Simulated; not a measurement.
Runs of the program on NiSe (Sederholmite). It takes space group P6_3/mmc (No. 194, hexagonal). Conventional cell: a = 3.661 Å, b = 3.661 Å, c = 5.356 Å, α = 90.00°, β = 90.00°, γ = 120.00°. Se (site symmetry -6m2) has 6 Ni at 2.50 Å as nearest neighbours. Ni (site symmetry -3m) is surrounded by 6 Se at 2.50 Å and 2 Ni at 2.68 Å.

```tsv
task	level	potentials or basis	cell	k mesh	cutoff (eV)	gap on the mesh (eV)	pressure (GPa)	moment (μB)	relaxed volume (Å³/atom)
relaxation of cell and atoms	LDA	built-in PAW	relaxed	8 × 8 × 5	420	none	0.0	0.00	14.32
relaxation of cell and atoms	RPBE+D3(BJ)	built-in PAW	relaxed	8 × 8 × 5	420	-	0.0	0.00	13.37
single point	PBE	built-in PAW	as given	8 × 8 × 5	800	none	(a)	0.00	-
phonons	PBEsol	built-in PAW	as given	7 × 7 × 4	420	none	-	0.00	-
```

Alike in all rows: spin collinear, ferromagnetic start; smearing fermi-dirac 0.05 eV.

Fill in the values left out.

(a) -0.2.

Caveats: the PAW data sets come from PBE, with cores solved anew for the run's functional, which leaves a small shift of forces and pressure (some runs); the starting moments weren't kept (some runs); the plane-wave basis is chosen anew once the cell has moved, so the energies of steps on either side of that aren't comparable (some runs); the volume moved by -14 % from the deposited cell, more than functionals usually miss (some runs).

A k mesh can miss the band edges, and the runs leave out spin-orbit coupling on Se.

A gap of «none» marks a metal or a gap under the smearing width.

Wall times: PBE single point (4 atoms), 36 s; LDA cell relaxation (4 atoms), 64 s; RPBE+D3(BJ) cell relaxation (4 atoms), 74 s; PBEsol phonon run, 2.8 min. They ran on 2 threads of Intel Xeon at 2.5 GHz (Skylake/Cascade Lake). The times give a sense of scale, and aren't a controlled comparison. The hosts were shared, so the times are rough. The program was a development build.
